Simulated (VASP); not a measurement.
## CuNi: equation of state with PBE

The system is CuNi.

```xyz
2
Lattice="1.2872 -2.0612 0.0000 1.2872 2.0612 0.0000 0.0000 0.0000 4.1331" Properties=species:S:1:pos:R:3 pbc="T T T"
Cu    1.2872    0.0000    2.0666
Ni    0.0000    0.0000    0.0000
```

The cell comes from a database or a generator and needn't be the stable form of this composition.

```
Program             : VASP 6.6.1
Task                : equation of state
Functional          : PBE
Potentials or basis : VASP PAW PBE potentials, release 64 (Cu, Ni)
Cutoff              : 520 eV
k mesh              : 12 × 12 × 7
Occupations         : fermi-dirac, width 0.05 eV
Spin                : collinear spin, ferromagnetic start
Starting moments    : [0.6, 1.0] μB
```

| Property | Result |
| --- | --- |
| Equilibrium volume | 11.43 Å³/atom |
| Bulk modulus at fixed shape and positions | 166 GPa |
| Pressure derivative of the bulk modulus | 4.9 |

Energy against volume, from the lowest point:
| volume (Å³/atom) | energy (meV/atom) |
| --- | --- |
| 10.308 | 69.52 |
| 10.527 | 43.11 |
| 10.746 | 23.66 |
| 10.966 | 10.42 |
| 11.185 | 2.74 |
| 11.404 | 0.00 |
| 11.624 | 1.67 |

All runs of the series together: 23 min on 1 thread of Intel(R) Xeon(R) Platinum 8488C (Sapphire Rapids) (shared host).

Caveat: the cell was scaled at fixed shape and fractional positions, which overstates the stiffness of a crystal with free parameters, most of all of layers and chains.
